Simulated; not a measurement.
Starting structure, 1 MoO2Cl2 a cell, tilted, over a top Al site (AlAs, F-43m (No. 216), (1 1 1) face):

```xyz
21
Lattice="8.0104 0.0000 0.0000 -4.0052 6.9372 0.0000 0.0000 0.0000 24.7970" Properties=species:S:1:pos:R:3 pbc="T T T"
As    4.0052    0.0000    8.0000
As    2.0026    3.4686    8.0000
As    0.0000    0.0000    8.0000
As   -2.0026    3.4686    8.0000
Al   -2.0026    5.7810    8.8176
Al    0.0000    2.3124    8.8176
Al    2.0026    5.7810    8.8176
Al    4.0052    2.3124    8.8176
As    2.0026    5.7810   11.4739
As    4.0052    2.3124   11.4739
As   -2.0026    5.7810   11.4739
As    0.0000    2.3124   11.4739
Al    0.0000    4.6248   12.0364
Al    2.0026    1.1562   12.0364
Al    4.0052    4.6248   12.0364
Al    6.0078    1.1562   12.0364
Mo   -0.2950    2.8161   16.0990
O     0.6774    2.9634   17.4856
O    -1.9278    2.7118   16.5605
Cl    0.2879    0.9503   14.9647
Cl    0.0000    4.6248   14.7764
```

Computed with DFT PBE+D3(BJ), scalar-relativistic, plane waves, PAW. Settings: cutoff 420 eV, Γ-centred mesh 2×2×1 on the computed 21-atom cell, Gaussian smearing of 0.05 eV; no spin polarisation. The cell repeats along c with a dipole correction in the vacuum.

Atoms 1, 2, 3, 4, 5, 6, 7, 8 (counted from 1) are held. The cell is fixed. Force threshold 0.04 eV/Å.

```
step E − E_final (eV) largest force (eV/Å)
   1             2.405                 1.641
   2             2.155                 0.623
   3             1.972                 0.559
   4             1.819                 0.316
   5             1.720                 0.440
   6             1.652                 0.420
   7             1.602                 0.378
   8             1.552                 0.294
   9             1.504                 0.246
  10             1.448                 0.237
  11             1.375                 0.245
  12             1.268                 0.429
  13             1.090                 0.783
  14             0.814                 1.233
  15             0.351                 1.253
  16             0.179                 1.038
  17             0.069                 0.605
  18             0.024                 0.262
  19             0.018                 0.215
  20             0.013                 0.050
  21             0.011                 0.057
  22             0.011                 0.092
  23             0.009                 0.019
  24             0.007                 0.116
  25             0.005                 0.315
  26             0.003                 0.188
  27             0.001                 0.110
  28             0.002                 0.215
  29             0.000                 0.027
```

(1) What is the final structure?

The end is the local minimum or symmetric point that this start leads to. The slab is only 4.1 Å thick, so the energy isn't converged with thickness.

Spin polarisation was left out, and a magnetic state may lie lower.

Results:

(1)
```yaml
crystal:
  lattice:
    - [8.01039, 0.00000, 0.00000]
    - [-4.00519, 6.93720, 0.00000]
    - [0.00000, 0.00000, 24.79698]
  atoms:
    - { symbol: As, position: [0.50000, 0.00000, 0.32262] }
    - { symbol: As, position: [0.50000, 0.50000, 0.32262] }
    - { symbol: As, position: [0.00000, 0.00000, 0.32262] }
    - { symbol: As, position: [0.00000, 0.50000, 0.32262] }
    - { symbol: Al, position: [0.16667, 0.83333, 0.35559] }
    - { symbol: Al, position: [0.16667, 0.33333, 0.35559] }
    - { symbol: Al, position: [0.66667, 0.83333, 0.35559] }
    - { symbol: Al, position: [0.66667, 0.33333, 0.35559] }
    - { symbol: As, position: [0.66576, 0.83279, 0.45745] }
    - { symbol: As, position: [0.65826, 0.32272, 0.46019] }
    - { symbol: As, position: [0.17620, 0.83548, 0.46111] }
    - { symbol: As, position: [0.15880, 0.33112, 0.45909] }
    - { symbol: Al, position: [0.33652, 0.66066, 0.49009] }
    - { symbol: Al, position: [0.32652, 0.16945, 0.49079] }
    - { symbol: Al, position: [0.83511, 0.66304, 0.47489] }
    - { symbol: Al, position: [0.82729, 0.16017, 0.49218] }
    - { symbol: Mo, position: [0.09185, 0.31460, 0.59442] }
    - { symbol: O, position: [0.08720, 0.36869, 0.65964] }
    - { symbol: O, position: [0.85444, 0.16301, 0.56393] }
    - { symbol: Cl, position: [0.29840, 0.17319, 0.58408] }
    - { symbol: Cl, position: [0.37596, 0.64555, 0.58013] }
```

Cost: 1 run of about 30 core-minutes, on Arm Neoverse V1 (shared hosts).